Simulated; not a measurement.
## RbCl: strain energy, fitted

RbCl, Fm-3m, a = 6.696 Å. The program: PBE, PAW, 420 eV, Γ-centred 6×6×4 mesh on 4 atoms, Gaussian smearing 0.02 eV; no spin polarisation. Series: shear of c along a, cell held, atoms fixed by symmetry; x is the strain in per cent (engineering shear). The axes a, b, c are those of the computed cell (4.735, 4.735, 6.696 Å), along [1 1 0], [-1 1 0], [0 0 1] of the cell named above. y is the free energy over the unstrained cell, V0 = 37.528 Å³/atom. Symmetry makes y even in x.

| x (%) | y (meV/atom) |
| --- | --- |
| 0.0 | 0.00 |
| 2.0 | 0.25 |
| 4.0 | 0.98 |
| 6.0 | 2.21 |
| 8.0 | 3.93 |
| 12.0 | ? |

Fit y = c2 x² + c4 x⁴ to the other rows, turn c2 into a modulus, and predict the missing energy.

Least squares on the rows shown. y = 0.06135 x² + 8.994×10⁻⁷ x⁴. In eV per unit strain² c2 is 0.6135; this is the shear stiffness (E = ½ C V0 γ²): 2 × 0.6135 × 160.2 / (37.528) = 5.2 GPa. At x = 12.0 the fit asked for gives 8.85 meV/atom. The run gave 8.84 meV/atom, so the fit is 0.01 meV/atom too high, a small miss on the scale of the series. The form still works here, 50 % of the fitted range beyond its end.

Time and hardware: 12 of the runs behind this (inputs of 4 atoms) took 9.4 to 45 s of wall time each (median 20 s), on one thread (processor not recorded). Launch command: `dft run input.yaml --threads 1 --pin off --max-ram 1331MiB --backend cpu --events-out ev --progress --plain --runs-dir out`. The program was a development build.
